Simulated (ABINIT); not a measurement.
# TiSe (P6_3/mmc) in ABINIT: single point with PBE

Aim: the single point of TiSe with PBE.

Everything below comes from runs of ABINIT 10.8.3 (patched build). Logs are shortened: lines on timing, memory, paths and dates and some standing lists are left out, and cuts for length are marked. The log counts tension as positive stress, the text compression.

### Step 1. Starting point

Symmetry: P6_3/mmc, No. 194, hexagonal system. The conventional cell has a = 3.559 Å, b = 3.559 Å, c = 6.220 Å, α = 90.00°, β = 90.00°, γ = 120.00°. Around Se (site symmetry -6m2) lie 6 Ti at 2.58 Å. Around Ti (site symmetry -3m) lie 6 Se at 2.58 Å.

### Step 2. Single point, PBE

The input, run.abi:

```
# Pseudopotentials
pp_dirpath "./"
pseudos "Se.upf, Ti.upf"

# Structure
acell 3*1.0 Angstrom
rprim
     3.5590000000     0.0000000000     0.0000000000
    -1.7795000000     3.0821844121     0.0000000000
     0.0000000000     0.0000000000     6.2200000000
ntypat 2
znucl 34 22
natom 4
typat 1 1 2 2
xred
     0.6666666667     0.3333333333     0.7500000000
     0.3333333333     0.6666666667     0.2500000000
     0.0000000000     0.0000000000     0.5000000000
     0.0000000000     0.0000000000     0.0000000000

# Plane-wave basis
ecut 1088.455450 eV

# k points
kptopt 1
ngkpt 7 7 4
nshiftk 1
shiftk 0.0 0.0 0.0

# Exchange and correlation
ixc 11

# Bands and occupations
nband 34
occopt 3
tsmear 0.05 eV

# SCF cycle
nstep 100
tolvrs 1.0e-10

# Output
iomode 3
prtwf 0
prtden 0
prteig 0
prtebands 0
enunit 1
prtvol 2
```

Potentials or basis: PseudoDojo NC SR PBE v0.4.1 standard.

Started as:

```bash
$ mpirun --bind-to none -np 4 abinit run.abi > log 2>&1
```

run.abo:

```text
.Version 10.8.3 of ABINIT
 Symmetries : space group P6_3/m m c (#194); Bravais hP (primitive hexag.)
================================================================================
 Values of the parameters that define the memory need of the present run
     intxc =       0    ionmov =       0      iscf =       7    lmnmax =       6
     lnmax =       6     mgfft =      72  mpssoang =       3    mqgrid =    3347
     natom =       4  nloc_mem =       1    nspden =       1   nspinor =       1
    nsppol =       1      nsym =      24    n1xccc =    2501    ntypat =       2
    occopt =       3   xclevel =       2
       mpw =        5601          nfft =      115200          nkpt =          24
================================================================================
================================================================================

--------------------------------------------------------------------------------
------------- Echo of variables that govern the present computation ------------
--------------------------------------------------------------------------------
 -outvars: echo values of preprocessed input variables --------
            acell      1.8897261259E+00  1.8897261259E+00  1.8897261259E+00 Bohr
              amu      7.89600000E+01  4.78800000E+01
             ecut      4.00000000E+01 Hartree
           enunit           1
              ixc          11
         kptrlatt        7    0    0      0    7    0      0    0    4
          kptrlen      4.70163860E+01
            natom           4
            nband          34
            ngfft          40      40      72
             nkpt          24
            nstep         100
             nsym          24
           ntypat           2
           occopt           3
           prtden           0
        prtebands           0
           prteig           0
           prtvol           2
            prtwf           0
            rprim      3.5590000000E+00  0.0000000000E+00  0.0000000000E+00
                      -1.7795000000E+00  3.0821844121E+00  0.0000000000E+00
                       0.0000000000E+00  0.0000000000E+00  6.2200000000E+00
          spgroup         194
           tolvrs      1.00000000E-10
           tsmear      1.83746611E-03 Hartree
            typat      1  1  2  2
           xangst      1.7795000000E+00  1.0273948040E+00  4.6650000000E+00
                      -6.9313288040E-17  2.0547896081E+00  1.5550000000E+00
                       3.2927364539E-17  5.7031868341E-17  3.1100000000E+00
                       3.2927364539E-17  5.7031868341E-17  0.0000000000E+00
            xcart      3.3627676411E+00  1.9414948028E+00  8.8155723774E+00
                      -1.3098313128E-16  3.8829896056E+00  2.9385241258E+00
                       6.2223701026E-17  1.0777461161E-16  5.8770482516E+00
                       6.2223701026E-17  1.0777461161E-16  0.0000000000E+00
             xred      6.6666666667E-01  3.3333333333E-01  7.5000000000E-01
                       3.3333333333E-01  6.6666666667E-01  2.5000000000E-01
                       1.8503717077E-17  1.8503717077E-17  5.0000000000E-01
                       1.8503717077E-17  1.8503717077E-17  0.0000000000E+00
            znucl       34.00000   22.00000

================================================================================

 chkinp: Checking input parameters for consistency.

================================================================================
== DATASET  1 ==================================================================

--- !DatasetInfo
iteration_state: {dtset: 1, }
dimensions: {natom: 4, nkpt: 24, mband: 34, nsppol: 1, nspinor: 1, nspden: 1, mpw: 5601, }
cutoff_energies: {ecut:  40.0, pawecutdg:  -1.0, }
electrons: {nelect:   5.60000000E+01, charge:   0.00000000E+00, occopt:   3.00000000E+00, tsmear:   1.83746611E-03, }
meta: {optdriver: 0, ionmov: 0, optcell: 0, iscf: 7, paral_kgb: 0, }
...

 Exchange-correlation functional for the present dataset will be:
  GGA: Perdew-Burke-Ernzerhof functional - ixc=11
  J.P.Perdew, K.Burke, M.Ernzerhof, PRL 77, 3865 (1996)

 Real(R)+Recip(G) space primitive vectors, cartesian coordinates (Bohr,Bohr^-1):
 R(1)=  6.7255353  0.0000000  0.0000000  G(1)=  0.1486870  0.0858445  0.0000000
 R(2)= -3.3627676  5.8244844  0.0000000  G(2)=  0.0000000  0.1716890  0.0000000
 R(3)=  0.0000000  0.0000000 11.7540965  G(3)=  0.0000000  0.0000000  0.0850767
 Unit cell volume ucvol=  4.6044058E+02 bohr^3
[... 248 lines left out ...]
       0.666666666667      0.333333333333      0.750000000000
       0.333333333333      0.666666666667      0.250000000000
       0.000000000000      0.000000000000      0.500000000000
       0.000000000000      0.000000000000      0.000000000000
 rms dE/dt=  1.0771E-27; max dE/dt=  2.1541E-27; dE/dt below (all hartree)
    1       0.000000000000      0.000000000000      0.000000000000
    2       0.000000000000     -0.000000000000     -0.000000000000
    3       0.000000000000      0.000000000000      0.000000000000
    4       0.000000000000      0.000000000000      0.000000000000

 cartesian coordinates (angstrom) at end:
    1      1.77950000000000     1.02739480403333     4.66500000000000
    2     -0.00000000000000     2.05478960806667     1.55500000000000
    3      0.00000000000000     0.00000000000000     3.11000000000000
    4      0.00000000000000     0.00000000000000     0.00000000000000

 cartesian forces (hartree/bohr) at end:
    1      0.00000000000000    -0.00000000000000    -0.00000000000000
    2     -0.00000000000000     0.00000000000000     0.00000000000000
    3      0.00000000000000     0.00000000000000    -0.00000000000000
    4      0.00000000000000     0.00000000000000    -0.00000000000000
 frms,max,avg= 1.4123433E-28 3.2360833E-28   0.000E+00  0.000E+00  0.000E+00 h/b

 cartesian forces (eV/Angstrom) at end:
    1      0.00000000000000    -0.00000000000000    -0.00000000000000
    2     -0.00000000000000     0.00000000000000     0.00000000000000
    3      0.00000000000000     0.00000000000000    -0.00000000000000
    4      0.00000000000000     0.00000000000000    -0.00000000000000
 frms,max,avg= 7.2625612E-27 1.6640609E-26   0.000E+00  0.000E+00  0.000E+00 e/A
 length scales=  1.889726125908  1.889726125908  1.889726125908 bohr
              =  1.000000000000  1.000000000000  1.000000000000 angstroms
 Fermi (or HOMO) energy (eV) =   9.92449   Average Vxc (eV)= -11.87865
 Eigenvalues (   eV  ) for nkpt=  24  k points:
 kpt#   1, nband= 34, wtk=  0.00510, kpt=  0.0000  0.0000  0.0000 (reduced coord)
 -47.46892  -47.44843  -39.09420  -39.09420  -39.09387  -39.09387  -39.08251  -39.08210
 -39.07427  -39.07427  -39.07403  -39.07403  -23.86235  -23.77488  -23.77488  -23.75063
 -23.75063  -23.62903   -5.94820   -4.55131    2.28281    5.69916    5.69916    7.57655
   8.03617    8.22841    8.22841    9.47224    9.47224    9.50147    9.50147   11.10025
  11.10025   12.26692
 kpt#   2, nband= 34, wtk=  0.03061, kpt=  0.1429  0.0000  0.0000 (reduced coord)
 -47.46754  -47.44724  -39.09444  -39.09443  -39.09379  -39.09367  -39.08236  -39.08196
 -39.07415  -39.07407  -39.07396  -39.07372  -23.85671  -23.79382  -23.77919  -23.76642
 -23.75407  -23.62657   -5.72451   -4.50694    2.59501    5.29482    5.70355    6.47179
   6.82930    7.49731    8.26135    9.72044    9.86467   10.09074   10.26693   11.06403
  11.33701   12.25163
 kpt#   3, nband= 34, wtk=  0.03061, kpt=  0.2857  0.0000  0.0000 (reduced coord)
 -47.46444  -47.44455  -39.09471  -39.09458  -39.09367  -39.09345  -39.08198  -39.08166
 -39.07411  -39.07373  -39.07320  -39.07301  -23.84487  -23.83517  -23.80168  -23.78885
 -23.76176  -23.62100   -5.15068   -4.40186    3.42458    4.12718    4.70264    5.63407
   5.85444    6.78473    8.19707   10.06670   10.25588   10.44517   10.92759   11.03237
[... 112 lines left out ...]
 -23.72752  -23.72752   -4.52806   -4.52806    3.38320    3.38320    5.33122    5.33122
   5.59049    5.59049    9.20703    9.20703   10.42296   10.42296   11.30882   11.30883
  11.82746   11.82796
 kpt#  23, nband= 34, wtk=  0.03061, kpt=  0.4286  0.1429  0.5000 (reduced coord)
 -47.45154  -47.45154  -39.09446  -39.09446  -39.09390  -39.09390  -39.08143  -39.08143
 -39.07354  -39.07354  -39.07250  -39.07250  -23.84834  -23.84834  -23.79425  -23.79425
 -23.72394  -23.72394   -4.34089   -4.34089    3.09665    3.09665    5.23364    5.23364
   5.37281    5.37281    9.19650    9.19650   11.03119   11.03119   11.16319   11.16319
  11.77387   11.77387
 kpt#  24, nband= 34, wtk=  0.03061, kpt=  0.2857  0.2857  0.5000 (reduced coord)
 -47.45125  -47.45125  -39.09456  -39.09456  -39.09380  -39.09380  -39.08136  -39.08136
 -39.07325  -39.07325  -39.07275  -39.07275  -23.83573  -23.83573  -23.81156  -23.81156
 -23.72307  -23.72307   -4.30060   -4.30060    3.46747    3.46747    4.57505    4.57505
   5.27398    5.27398    9.53972    9.53972   10.70294   10.70294   11.22303   11.22303
  11.63822   11.63823
 Total charge density [el/Bohr^3]
)     Maximum=    2.4438E+00  at reduced coord.    0.7750    0.4250    0.7500
)Next maximum=    2.4438E+00  at reduced coord.    0.6500    0.4250    0.7500
)     Minimum=    7.9155E-03  at reduced coord.    0.6500    0.3250    0.2500
)Next minimum=    7.9155E-03  at reduced coord.    0.6750    0.3250    0.2500
   Integrated=    5.6000E+01

--- !EnergyTerms
iteration_state     : {dtset: 1, }
comment             : Components of total free energy in Hartree
kinetic             :  2.04612780532830E+02
hartree             :  8.54726763155619E+01
xc                  : -6.61173026321290E+01
Ewald energy        : -2.30980890405354E+02
psp_core            :  1.07550328905093E+01
local_psp           : -2.59748349001809E+02
non_local_psp       : -1.05328695828916E+02
internal            : -3.61334748129307E+02
'-kT*entropy'       : -1.01075686222875E-03
total_energy        : -3.61335758886169E+02
total_energy_eV     : -9.83244689953620E+03
band_energy         : -4.33411536096469E+01
...

 Cartesian components of stress tensor (hartree/bohr^3)
  sigma(1 1)= -3.88316791E-05  sigma(3 2)=  0.00000000E+00
  sigma(2 2)= -3.88316796E-05  sigma(3 1)=  0.00000000E+00
  sigma(3 3)= -3.58933323E-04  sigma(2 1)=  0.00000000E+00

-Cartesian components of stress tensor (GPa)         [Pressure=  4.2817E+00 GPa]
- sigma(1 1)= -1.14246744E+00  sigma(3 2)=  0.00000000E+00
- sigma(2 2)= -1.14246746E+00  sigma(3 1)=  0.00000000E+00
- sigma(3 3)= -1.05601829E+01  sigma(2 1)=  0.00000000E+00

== END DATASET(S) ==============================================================
================================================================================

 -outvars: echo values of variables after computation  --------
            acell      1.8897261259E+00  1.8897261259E+00  1.8897261259E+00 Bohr
           etotal     -3.6133575889E+02
            fcart      8.0072294924E-29 -3.2360832720E-28 -3.5793973276E-31
                      -2.4021688477E-28  2.3114880514E-28  3.5793973276E-31
                       8.0072294924E-29  4.6229761029E-29 -0.0000000000E+00
                       8.0072294924E-29  4.6229761029E-29 -0.0000000000E+00
            rprim      3.5590000000E+00  0.0000000000E+00  0.0000000000E+00
                      -1.7795000000E+00  3.0821844121E+00  0.0000000000E+00
                       0.0000000000E+00  0.0000000000E+00  6.2200000000E+00
           strten     -3.8831679127E-05 -3.8831679598E-05 -3.5893332255E-04
                       0.0000000000E+00  0.0000000000E+00  0.0000000000E+00
           xangst      1.7795000000E+00  1.0273948040E+00  4.6650000000E+00
                      -6.9313288040E-17  2.0547896081E+00  1.5550000000E+00
                       3.2927364539E-17  5.7031868341E-17  3.1100000000E+00
                       3.2927364539E-17  5.7031868341E-17  0.0000000000E+00
             xred      6.6666666667E-01  3.3333333333E-01  7.5000000000E-01
                       3.3333333333E-01  6.6666666667E-01  2.5000000000E-01
                       1.8503717077E-17  1.8503717077E-17  5.0000000000E-01
                       1.8503717077E-17  1.8503717077E-17  0.0000000000E+00
 Calculation completed.
```

Run time: 92 s. Hardware: 4 MPI ranks of Arm Neoverse V2, shared host; peak memory 0.4 GiB.

What came out:

```
Free energy                                           : -9832.4469 eV
Pressure                                              : 4.3 GPa
Band gap on the k mesh                                : none (metal or under the smearing width)
Valence electrons inside the program's atomic spheres : Se 13.33; Ti 9.59
```

Stress tensor (GPa, compression positive):
```
 1.14  0.00  0.00
 0.00  1.14  0.00
 0.00  0.00 10.56
```
